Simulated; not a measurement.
## Notes on ZnCO3

```
Zn C O
1.0
     4.62035    0.00000    0.00000
    -2.31017    4.00134    0.00000
    -2.31017    1.33378    4.97339
Zn C O
2 2 6
Direct
  0.00000 0.00000 0.00000
  0.50000 0.50000 0.50000
  0.25000 0.75000 0.75000
  0.75000 0.25000 0.25000
  0.52640 0.75000 0.75000
  0.25000 0.02640 0.75000
  0.97360 0.47360 0.75000
  0.47360 0.25000 0.25000
  0.75000 0.97360 0.25000
  0.02640 0.52640 0.25000
```

The numbers come from plane-wave PAW DFT: r2SCAN, no spin polarisation, 500 eV, 7×7×7 Γ-centred k points, fermi-dirac occupations (width 0.1 eV). Nothing was relaxed.

(1) Give the Bader charges.

(2) Where is the largest force?

(3) Is the cell too large or too small?

(4) Is there a gap, and of what kind?

(5) What is the character of the valence top and the conduction bottom?

Origin: a database entry at a rescaled volume.

## Answers

(1) Bader charges in e: Zn +1.46, C +2.41, O -1.29. In the mean C gives up most and O takes most.

(2) The largest is on O5 (and as large on other atoms): 0.45 eV/Å, components (0.45, 0.00, 0.00). It makes 180° with the line to a nearest neighbour, C3 at 1.28 Å, pointing away from it.

(3) The pressure is 3.9 GPa (compression positive), so with the atoms held at these fractions the cell would first expand. The principal stresses 1.2, 5.2, 5.2 GPa differ, so its shape would change too.

(4) The gap is 4.46 eV, indirect (the least direct gap found is 5.41 eV). A semilocal functional usually gives too small a gap.

(5) Within 0.7 eV of the edges, the states project mainly on O p (85 %) and Zn d (13 %) below the gap and on C p (35 %), Zn s (32 %) and O p (19 %) above it.

Run time: the run behind this (10 atoms in its input) needed 4 min of wall time on one thread (processor not recorded). The program was a development build.
